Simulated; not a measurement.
# LaNiC2 (Amm2): equation of state

The task here is to estimate one member of a computed series from the others.

Method: DFT PBE, scalar-relativistic, plane waves, PAW.

### The starting structure

The structure is orthorhombic, space group Amm2 (No. 38). Conventional cell: a = 4.002 Å, b = 4.568 Å, c = 6.130 Å, α = 90.00°, β = 90.00°, γ = 90.00°. La (site symmetry mm2) has 8 C at 2.80 to 2.84 Å and 6 Ni at 3.11 Å as nearest neighbours. Ni (site symmetry mm2) is surrounded by 4 C at 1.98 to 2.03 Å. Around C (site symmetry m) lie 1 C at 1.36 Å.

Coordinates:

```
CELL_PARAMETERS angstrom
4.00249 0.00000 0.00000
0.00000 2.28386 3.06477
0.00000 -2.28386 3.06477
ATOMIC_POSITIONS crystal
La 0.00000 0.00035 0.00035
Ni 0.50000 0.61247 0.61247
C 0.50000 0.45018 0.15200
C 0.50000 0.15200 0.45018
```

This cell comes from an earlier session at PBE: 14.008 Å³/atom at 0.02 GPa, on a 10×12×12 mesh.

Volume factors to run: 0.980, 1.020, 0.960, 1.040.

Set-up of the first run:

File input.yaml:

```yaml
crystal:
  lattice:
    - [3.9756268914, 0.0, 0.0]
    - [0.0, 2.2685315963, 3.0442018248]
    - [0.0, -2.2685315963, 3.0442018248]
  atoms:
    - { symbol: La, position: [0.0, 0.0003503343, 0.0003503343] }
    - { symbol: Ni, position: [0.5, 0.612465445, 0.612465445] }
    - { symbol: C, position: [0.5, 0.4501849889, 0.1519982318] }
    - { symbol: C, position: [0.5, 0.1519982318, 0.4501849889] }
basis:
  ecutwfc: 420
  ecutrho_ratio: 4
kpoints:
  mp_grid: { grid: [10, 12, 12] }
hamiltonian:
  xc: pbe
scf:
  occupations: { method: gaussian, width: 0.05 }
output:
  forces: true
  stress: true
  eigenvalues: true
relax:
  f_tol: 0.01
  max_steps: 40
  cell: { stress_tol: 0.1, fix: [volume] }
```

Launch:

```
$ dft run input.yaml --threads 4 --pin off --max-ram 10240MiB --backend cpu --events-out ev --progress --plain --runs-dir out
```

Among the steps run: Scaling the volume by 0.980; Scaling the volume by 1.020; At 0.960 of the relaxed volume; Scaling the volume by 1.040.

One of the session's tables, all rows but one given; the rest of the session is left out.

It belongs to the step «The fit». 

| volume (Å³/atom) | energy (meV/atom) | pressure (GPa) |
| --- | --- | --- |
| 13.447 | 9.79 | 5.80 |
| 13.728 | ? | ? |
| 14.008 | 0.00 | 0.02 |
| 14.288 | 2.16 | -2.43 |
| 14.568 | 8.37 | -4.62 |

Q: Estimate the row for volume (Å³/atom) = 13.728 from the others.

Worked estimate for «energy (meV/atom)». A straight line through the neighbours (13.447, 9.79) and (14.008, 0.00) gives 9.79 + (0.00 − 9.79) × (13.728 − 13.447) / (14.008 − 13.447) = 4.89; a parabola fitted to 3 rows on both sides gives 2.53.

**Answer.** energy (meV/atom): 2.38; pressure (GPa): 2.75. In «energy (meV/atom)» the line misses by +2.51 and the parabola by +0.15.

Wall-clock times with 4 atoms in the input, where recorded: PBE single point, 28 s; PBE fixed-volume relaxation (4 runs), 31 to 39 s each. They ran on 4 threads of Intel Xeon 6975P-C (Granite Rapids). This isn't a like-for-like benchmark. The hosts were shared, so the times are rough. The program was a development build.
